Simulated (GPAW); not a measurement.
Runs of GPAW 26.7.0 on TiAs. The structure is hexagonal, space group P6_3/mmc (No. 194). The conventional cell has a = 3.680 Å, b = 3.680 Å, c = 6.024 Å, α = 90.00°, β = 90.00°, γ = 120.00°. Around As (site symmetry -6m2) lie 6 Ti at 2.60 Å. Ti (site symmetry -3m) is surrounded by 6 As at 2.60 Å. The cell is a database's computed one.

```tsv
task	level	potentials or basis	spin	k mesh	cutoff (eV)	smearing	band path	band points	spin axis theta (degrees)	spin axis phi (degrees)	soc after scf	mesh quality	gap on the mesh (eV)	pressure (GPa)
band structure	PBEsol	PAW data sets generated in the run's folder for this functional, pw	SOC, no magnetisation	8 × 8 × 5	600	fermi-dirac 0.05 eV	GMKGALHA,LM,KH	80	90	45	second variation	not flagged	-	-3.4
band structure	LDA	the program's PAW data sets (release 1.2.1) made for this functional, pw	off	7 × 7 × 4	600	fermi-dirac 0.05 eV	GMKGALHA,LM,KH	60	-	-	-	not flagged	-	-6.8
Fermi surface	r2SCAN+D4	GPAW PAW data sets (gpaw-data 1.2.1), pw	off	5 × 5 × 3	510	fermi-dirac 0.01 eV	-	-	-	-	-	coarse	none	(b)
electron localisation function	r2SCAN	GPAW PAW data sets (gpaw-data 1.2.1), pw	off	5 × 5 × 3	510	fermi-dirac 0.01 eV	-	-	-	-	-	coarse	none	(a)
band structure	PBEsol	PAW data sets generated in the run's folder for this functional, pw	off	7 × 7 × 4	600	fermi-dirac 0.05 eV	GMKGALHA,LM,KH	60	-	-	-	not flagged	-	-3.6
one-shot levels on a semilocal density	LDA	the program's PAW data sets (release 1.2.1) made for this functional, pw	off	5 × 5 × 3	500	fermi-dirac 0.05 eV	-	-	-	-	-	coarse	none	-6.5
single point	PBEsol	PAW data sets generated in the run's folder for this functional, pw	off	8 × 8 × 5	600	fermi-dirac 0.05 eV	-	-	-	-	-	not flagged	none	-3.4
```

Alike in all rows: cell as given.

Problem. Fill in the values left out.

Solution. (a) 0.0; (b) -1.0.

Caveats: some runs use coarse meshes; the cutoff is short for stress and forces, so pressures can be off by a GPa or more (some runs); the PAW data sets were made with another functional, which shifts forces and pressure a little (some runs); spin-orbit coupling was added after a scalar SCF, so levels and gaps hold it while energy, forces, pressure and moments don't (some runs); this program's spin-orbit splittings come out too wide for heavy elements (some runs); pairwise dispersion overbinds metals, which lowers pressure and volume (some runs); one-shot exact exchange on a metal's smeared states is rough (some runs).

A k mesh can miss the band edges, and the runs leave out spin-orbit coupling on As.

A gap of «none» marks a metal or a gap under the smearing width.

Not every run made on this cell is shown here.

Time and hardware: 7 timed runs behind this needed 36 s to 9.7 min of wall time each (median 98 s), on one thread of various AMD EPYC and Arm Neoverse processors. Among them: PBEsol single point, 65 s; LDA band structure, 98 s; PBEsol band structure (2 runs), 1.7 to 2.3 min each. This isn't a like-for-like benchmark. The hosts were shared with other jobs.
